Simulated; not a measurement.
Mg3Fe: the effect of starting spin order

Crystal: Mg3Fe.

```
Fe Mg
1.0
     2.93339    0.00000    0.00000
     0.00000    4.66957    0.00000
     0.00000    0.00000    5.14882
Fe Mg
1 3
Direct
  0.00000 0.00000 0.15881
  0.00000 0.50000 0.85784
  0.50000 0.50000 0.32017
  0.50000 0.00000 0.66317
```

The cell comes from a database or a generator and needn't be the stable form of this composition.

Alike in all runs:

| Property | Result |
| --- | --- |
| Program | unnamed code |
| Task | single point |
| Functional | PBE |
| Potentials or basis | built-in PAW |
| Cutoff | 420 eV (not typed: the program's choice for these potentials) |
| k mesh | 9 × 6 × 5 |
| Occupations | fermi-dirac, width 0.05 eV |

| starting spin order | spin | starting moments | energy over the lowest run (meV/atom) | pressure (GPa) | largest force (eV/Å) | final net moment (μB) | final largest site moment (μB) |
| --- | --- | --- | --- | --- | --- | --- | --- |
| spin off | no spin polarisation | - | ? | ? | ? | ? | ? |
| fm | collinear spin, ferromagnetic start | [3.0, 0.0, 0.0, 0.0] μB | 0.0 | 3.1 | 0.16 | 2.31 | 2.49 |
| random | collinear spin, random start | [-1.67, 0.0, 0.0, 0.0] μB | 0.0 | 3.1 | 0.16 | -2.31 | 2.49 |

**Question.** What does the run with starting spin order spin off give?

**Answer.** Energy over the lowest run 142.7 meV/atom; pressure -0.2 GPa; largest force 0.07 eV/Å; final net moment 0.00 μB; final largest site moment 0.00 μB.

Time and hardware: 3 timed runs behind this (PBE single point; inputs of 4 atoms) needed 6.1 to 21 s of wall time each, on 2 threads of Arm Neoverse V1. Launch command: `dft run input.yaml --threads 2 --pin off --max-ram 5632MiB --backend cpu --events-out ev --progress --plain --runs-dir out`. The hosts were shared with other jobs. The program was a development build.
